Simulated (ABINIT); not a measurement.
# Ti2O (P-3m1) in ABINIT: equation of state

Aim: energy against volume of Ti2O in PBE, for its equilibrium volume and stiffness.

Program: ABINIT 10.8.3 (patched build). These are calculated values, not measurements. Logs are shortened: lines on timing, memory, paths and dates and some standing lists are left out, and cuts for length are marked. The log counts tension as positive stress, the text compression.

## Step 1: The crystal as given

The structure is trigonal, space group P-3m1 (No. 164). Conventional cell: a = 2.919 Å, b = 2.919 Å, c = 4.713 Å, α = 90.00°, β = 90.00°, γ = 120.00°. Ti (site symmetry 3m) has 3 O at 2.14 Å as nearest neighbours. O (site symmetry -3m) has 6 Ti at 2.14 Å as nearest neighbours.

## Step 2: Equation of state, PBE

The input, run.abi:

```
# Datasets: one volume each
ndtset 7
getwfk -1
scalecart1 3*0.9795861087
scalecart2 3*0.9864848297
scalecart3 3*0.9932883884
scalecart4 3*1.0000000000
scalecart5 3*1.0066227096
scalecart6 3*1.0131594038
scalecart7 3*1.0196128224

# Pseudopotentials
pp_dirpath "./"
pseudos "Ti.GGA_PBE-JTH.xml, O.GGA_PBE-JTH.xml"

# Structure
acell 3*1.0
rprim
     5.5168664482     0.0000000000     0.0000000000
    -2.7584332241     4.7777464934     0.0000000000
     0.0000000000     0.0000000000     8.9062792254
ntypat 2
znucl 22 8
natom 3
typat 1 1 2
xred
     0.3333333333     0.6666666667     0.7212600000
     0.6666666667     0.3333333333     0.2787400000
     0.0000000000     0.0000000000     0.0000000000

# Plane-wave basis
ecut 23.0
pawecutdg 45.0

# k points
kptopt 1
ngkpt 10 10 6
nshiftk 1
shiftk 0.0 0.0 0.0

# Exchange and correlation
ixc 11

# Bands and occupations
nband 19
occopt 3
tsmear 0.00183747

# SCF cycle
nstep 100
tolvrs 1.0e-9

# Output
iomode 3
prtwf 1
prtden 0
prteig 0
prtebands 0
enunit 2
```

Potentials or basis: JTH PAW PBE v2.0.

Started as:

```
abinit run.abi > log 2>&1
```

run.abo:

```text
.Version 10.8.3 of ABINIT
 DATASET    1 : space group P-3 m 1 (#164); Bravais hP (primitive hexag.)
================================================================================
 Values of the parameters that define the memory need for DATASET  1.
     intxc =       0    ionmov =       0      iscf =      17    lmnmax =      18
     lnmax =       6     mgfft =      40  mpssoang =       3    mqgrid =    3001
     natom =       3  nloc_mem =       2    nspden =       1   nspinor =       1
    nsppol =       1      nsym =      12    n1xccc =       1    ntypat =       2
    occopt =       3   xclevel =       2
       mpw =        1174          nfft =       23040          nkpt =          72
 PAW method is used; the additional fine FFT grid is defined by:
   mgfftf=        54    nfftf =     69984
================================================================================
================================================================================
[... 71 lines left out ...]
 DATASET    7 : space group P-3 m 1 (#164); Bravais hP (primitive hexag.)
================================================================================
 Values of the parameters that define the memory need for DATASET  7.
     intxc =       0    ionmov =       0      iscf =      17    lmnmax =      18
     lnmax =       6     mgfft =      40  mpssoang =       3    mqgrid =    3001
     natom =       3  nloc_mem =       2    nspden =       1   nspinor =       1
    nsppol =       1      nsym =      12    n1xccc =       1    ntypat =       2
    occopt =       3   xclevel =       2
       mpw =        1329          nfft =       29160          nkpt =          72
 PAW method is used; the additional fine FFT grid is defined by:
   mgfftf=        60    nfftf =     77760
================================================================================
================================================================================

--------------------------------------------------------------------------------
------------- Echo of variables that govern the present computation ------------
--------------------------------------------------------------------------------
 -outvars: echo values of preprocessed input variables --------
            acell      1.0000000000E+00  1.0000000000E+00  1.0000000000E+00 Bohr
              amu      4.78800000E+01  1.59994000E+01
             ecut      2.30000000E+01 Hartree
           enunit           2
           getwfk          -1
                       outvar_i_n : Printing only first  50 k-points.
              ixc          11
           jdtset        1    2    3    4    5    6    7
                       outvar_i_n : Printing only first  50 k-points.
         kptrlatt       10    0    0      0   10    0      0    0    6
          kptrlen1     5.23468045E+01
          kptrlen2     5.27154561E+01
          kptrlen3     5.30790224E+01
          kptrlen4     5.34376754E+01
          kptrlen5     5.37915776E+01
          kptrlen6     5.41408833E+01
          kptrlen7     5.44857390E+01
            natom           3
            nband          19
           ndtset           7
            ngfft1         24      24      40
            ngfft2         24      24      40
            ngfft3         24      24      40
            ngfft4         24      24      40
            ngfft5         24      24      40
            ngfft6         27      27      40
            ngfft7         27      27      40
          ngfftdg1         36      36      54
          ngfftdg2         36      36      54
          ngfftdg3         36      36      54
          ngfftdg4         36      36      54
          ngfftdg5         36      36      60
          ngfftdg6         36      36      60
          ngfftdg7         36      36      60
             nkpt          72
            nstep         100
             nsym          12
           ntypat           2
                       prtocc : prtvol=0, do not print more k-points.
           occopt           3
        pawecutdg      4.50000000E+01 Hartree
         pawxcdev           0
           prtden           0
        prtebands           0
           prteig           0
            rprim1     5.4042457362E+00  0.0000000000E+00  0.0000000000E+00
[... 15 lines left out ...]
                      -2.7947325608E+00  4.8406187888E+00  0.0000000000E+00
                       0.0000000000E+00  0.0000000000E+00  9.0234805501E+00
            rprim7     5.6250677701E+00  0.0000000000E+00  0.0000000000E+00
                      -2.8125338850E+00  4.8714515868E+00  0.0000000000E+00
                       0.0000000000E+00  0.0000000000E+00  9.0809564981E+00
          spgroup         164
           tolvrs      1.00000000E-09
           tsmear      1.83747000E-03 Hartree
            typat      1  1  2
           useylm           1
                       outvars : Printing only first  50 k-points.
           xangst1    -2.8791888756E-16  1.6511084267E+00  3.3299054701E+00
                       1.4299018419E+00  8.2555421333E-01  1.2868838571E+00
                       0.0000000000E+00  0.0000000000E+00  0.0000000000E+00
           xangst2     3.1446437976E-17  1.6627363339E+00  3.3533562812E+00
                       1.4399719049E+00  8.3136816693E-01  1.2959467180E+00
                       0.0000000000E+00  0.0000000000E+00  0.0000000000E+00
           xangst3     3.3284070731E-17  1.6742038435E+00  3.3764836073E+00
                       1.4499030596E+00  8.3710192173E-01  1.3048845641E+00
                       0.0000000000E+00  0.0000000000E+00  0.0000000000E+00
           xangst4     2.4314211503E-17  1.6855163747E+00  3.3992983777E+00
                       1.4596999990E+00  8.4275818735E-01  1.3137016191E+00
                       0.0000000000E+00  0.0000000000E+00  0.0000000000E+00
           xangst5    -4.1448308775E-17  1.6966790602E+00  3.4218109437E+00
                       1.4693671682E+00  8.4833953009E-01  1.3224018834E+00
                       0.0000000000E+00  0.0000000000E+00  0.0000000000E+00
           xangst6     3.8651207311E-17  1.7076967653E+00  3.4440311177E+00
                       1.4789087807E+00  8.5384838265E-01  1.3309891492E+00
[... 10 lines left out ...]
            xcart3     6.2897778037E-17  3.1637867431E+00  6.3806292864E+00
                       2.7399196917E+00  1.5818933715E+00  2.4658744521E+00
                       0.0000000000E+00  0.0000000000E+00  0.0000000000E+00
            xcart4     4.5947200707E-17  3.1851643289E+00  6.4237429541E+00
                       2.7584332241E+00  1.5925821645E+00  2.4825362713E+00
                       0.0000000000E+00  0.0000000000E+00  0.0000000000E+00
            xcart5    -7.8325951966E-17  3.2062587473E+00  6.4662855382E+00
                       2.7767015263E+00  1.6031293737E+00  2.4989773881E+00
                       0.0000000000E+00  0.0000000000E+00  0.0000000000E+00
            xcart6     7.3040196253E-17  3.2270791925E+00  6.5082755816E+00
                       2.7947325608E+00  1.6135395963E+00  2.5152049685E+00
                       0.0000000000E+00  0.0000000000E+00  0.0000000000E+00
            xcart7    -6.9620360902E-16  3.2476343912E+00  6.5497306838E+00
                       2.8125338850E+00  1.6238171956E+00  2.5312258143E+00
                       0.0000000000E+00  0.0000000000E+00  0.0000000000E+00
             xred      3.3333333333E-01  6.6666666667E-01  7.2126000000E-01
                       6.6666666667E-01  3.3333333333E-01  2.7874000000E-01
                       0.0000000000E+00  0.0000000000E+00  0.0000000000E+00
            znucl       22.00000    8.00000

================================================================================

 chkinp: Checking input parameters for consistency, jdtset=   1.

 chkinp: Checking input parameters for consistency, jdtset=   2.
[... 40 lines left out ...]
 getcut: wavevector=  0.0000  0.0000  0.0000  ngfft=  36  36  54
         ecut(hartree)=     45.000   => boxcut(ratio)=   2.04967

--- Pseudopotential description ------------------------------------------------
- pspini: atom type   1  psp file is ./Ti.GGA_PBE-JTH.xml
 Pseudopotential format is: paw10
 basis_size (lnmax)=  6 (lmn_size= 18), orbitals=   0   0   1   1   2   2
 Spheres core radius: rc_sph= 2.30802695
 Shapefunction is BESSEL type: shapef(r,l)=aa(1,l)*jl(q(1,l)*r)+aa(2,l)*jl(q(2,l)*r)
 Radius for shape functions =  2.01037111
 Compensation charge density is not taken into account in XC energy/potential

- pspini: atom type   2  psp file is ./O.GGA_PBE-JTH.xml
 Pseudopotential format is: paw10
 basis_size (lnmax)=  4 (lmn_size=  8), orbitals=   0   0   1   1
 Spheres core radius: rc_sph= 1.41465230
 Shapefunction is SIN type: shapef(r)=[sin(pi*r/rshp)/(pi*r/rshp)]**2
 Radius for shape functions =  1.20231231
 Compensation charge density is not taken into account in XC energy/potential

   1.66748892E+03                                ecore*ucvol(ha*bohr**3)
--------------------------------------------------------------------------------

[... 1377 lines left out ...]
-Cartesian components of stress tensor (GPa)         [Pressure=  1.2617E-01 GPa]
- sigma(1 1)=  1.45800605E+00  sigma(3 2)=  0.00000000E+00
- sigma(2 2)=  1.45800606E+00  sigma(3 1)=  0.00000000E+00
- sigma(3 3)= -3.29452576E+00  sigma(2 1)=  0.00000000E+00

== END DATASET(S) ==============================================================
================================================================================

 -outvars: echo values of variables after computation  --------
            acell      1.0000000000E+00  1.0000000000E+00  1.0000000000E+00 Bohr
           etotal1    -1.3355682827E+02
           etotal2    -1.3356088708E+02
           etotal3    -1.3356404164E+02
           etotal4    -1.3356637803E+02
           etotal5    -1.3356797387E+02
           etotal6    -1.3356889891E+02
           etotal7    -1.3356921626E+02
            fcart1     4.9824625944E-29 -4.7943768669E-29  2.2268716651E-02
                      -4.9824625944E-29  6.7121276136E-29 -2.2268716651E-02
                      -0.0000000000E+00 -1.9177507467E-29 -0.0000000000E+00
            fcart2    -5.7722222352E-29  3.3325940613E-29  2.2176672315E-02
                       4.1230158823E-29 -2.3804243295E-29 -2.2176672315E-02
                       1.6492063529E-29 -9.5216973181E-30 -0.0000000000E+00
            fcart3    -0.0000000000E+00 -0.0000000000E+00  2.1999907288E-02
                      -0.0000000000E+00 -0.0000000000E+00 -2.1999907288E-02
                      -0.0000000000E+00 -0.0000000000E+00 -0.0000000000E+00
            fcart4    -2.4403755723E-29 -5.1661554765E-29  2.1754337974E-02
[... 52 lines left out ...]
           xangst3     3.3284070731E-17  1.6742038435E+00  3.3764836073E+00
                       1.4499030596E+00  8.3710192173E-01  1.3048845641E+00
                       0.0000000000E+00  0.0000000000E+00  0.0000000000E+00
           xangst4     2.4314211503E-17  1.6855163747E+00  3.3992983777E+00
                       1.4596999990E+00  8.4275818735E-01  1.3137016191E+00
                       0.0000000000E+00  0.0000000000E+00  0.0000000000E+00
           xangst5    -4.1448308775E-17  1.6966790602E+00  3.4218109437E+00
                       1.4693671682E+00  8.4833953009E-01  1.3224018834E+00
                       0.0000000000E+00  0.0000000000E+00  0.0000000000E+00
           xangst6     3.8651207311E-17  1.7076967653E+00  3.4440311177E+00
                       1.4789087807E+00  8.5384838265E-01  1.3309891492E+00
                       0.0000000000E+00  0.0000000000E+00  0.0000000000E+00
           xangst7    -3.6841508379E-16  1.7185741080E+00  3.4659682131E+00
                       1.4883288358E+00  8.5928705401E-01  1.3394670157E+00
                       0.0000000000E+00  0.0000000000E+00  0.0000000000E+00
             xred      3.3333333333E-01  6.6666666667E-01  7.2126000000E-01
                       6.6666666667E-01  3.3333333333E-01  2.7874000000E-01
                       0.0000000000E+00  0.0000000000E+00  0.0000000000E+00
 Calculation completed.
```

It took 6 min on 1 thread of Arm Neoverse V1, shared host; peak memory 0.19 GiB.

Results:

| Quantity | Value |
| --- | --- |
| Equilibrium volume | 12.31 Å³/atom (rough: see the caveat) |
| Bulk modulus at fixed shape and positions | 182 GPa (rough) |

Energy against volume, from the lowest point:
```
volume (Å³/atom)  energy (meV/atom)
          10.900             112.36
          11.132              75.55
          11.364              46.94
          11.596              25.74
          11.828              11.27
          12.059               2.88
          12.291               0.00
```

Caveat: pressures at fixed basis lie under the slope of the energies; the minimum lies near or beyond the end of the volumes run; the cell was scaled at fixed shape and fractional positions, which overstates the stiffness of a crystal with free parameters, most of all of layers and chains.
